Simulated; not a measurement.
Clean, relaxed (101) surface of NbN, space group P6_3/mmc (No. 194) (top face towards +c; atoms held fixed, by place in the list: 1, 2, 3, 4, 5, 6, 7, 8):

```xyz
16
Lattice="2.9583 0.0000 0.0000 -1.4791 6.0760 0.0000 0.0000 0.0000 25.3243" Properties=species:S:1:pos:R:3 pbc="T T T"
Nb    0.0000    1.9691    8.5000
N     1.4791    3.5781    8.6936
Nb    0.0000    5.1871    8.8872
N     1.4791    1.0802    9.8551
Nb    1.4791    3.0493   10.8231
N     0.0000    4.6584   11.0167
Nb    0.0000    0.1914   11.2102
N     0.0000    2.1605   12.1782
Nb   -0.0003    4.1583   13.1664
N     1.4792    5.7460   13.3644
Nb    1.4789    1.2554   13.5283
N     1.4790    3.2541   14.4544
Nb    1.4793    5.2133   15.5656
N     1.4779    0.8186   15.7216
Nb   -0.0011    2.3950   15.7536
N     0.0002    4.2251   16.5875
```

Theory: DFT PBEsol, scalar-relativistic, plane waves, PAW. Plane waves to 420 eV, a k mesh through Γ of 10×5×1 on the computed 16-atom cell and Gaussian smearing (0.10 eV); no spin polarisation. The cell repeats along c with a dipole correction in the vacuum.

C (atom) is adsorbed on the top face, one adsorbate per 18.0 Å², and relaxed from 2 starting sites (fractions of a and b). E_ads counts from the clean slab and the free adsorbate (spin-polarised where it has unpaired electrons); negative means bound. Heights count from the highest slab atom after relaxation. Δφ is the top face's. Δp counts per cell along +c. Bonded neighbours lie within 1.25 times the sum of covalent radii (1.35 for H) and, on that scale, within 12 % of the closest. With the adsorbate the cell is lengthened along c to keep the vacuum.

```json
{"start": "top (N) at (0.35, 0.70)", "ends at": "(0.42, 0.84), 1 bonded neighbour (N)", "E_ads (eV)": "-6.10", "height (Å)": "0.66", "shortest contact": "C–N 1.24 Å", "Δφ (eV)": "+0.92", "Δp (e·Å)": "-0.086"}
{"start": "hollow (Nb-N-N) at (0.11, 0.22)", "ends at": "(0.80, 0.14), 3 bonded neighbours (N and Nb)", "E_ads (eV)": "-5.02", "height (Å)": "0.19", "shortest contact": "C–N 1.39 Å", "Δφ (eV)": "+1.91", "Δp (e·Å)": "-0.192"}
```

Among the sites tried, the lowest end comes from the top (N) at (0.35, 0.70) start; other sites may lie lower.

Each end is the local minimum or symmetric point that its start leads to.

The adsorbed runs have no spin polarisation, so weakly bound open-shell ends lie too high.

The reference crystal is a form of NbN, which isn't its usual structure.

Wall times, where recorded: PBEsol cell relaxation (4 atoms), 57 s on one thread of Arm Neoverse V2; PBEsol single point, 86 s on 4 threads (processor not recorded); PBEsol relaxation (3 runs, 16 to 17 atoms), 4.6 to 16 min each on 4 threads of Arm Neoverse V2. Launch command of the longest: `dft run input.yaml --threads 4 --pin off --max-ram 10240MiB --backend cpu --events-out ev --progress --plain --runs-dir out`. This isn't a like-for-like benchmark. Some hosts were shared, and the program was a development build.
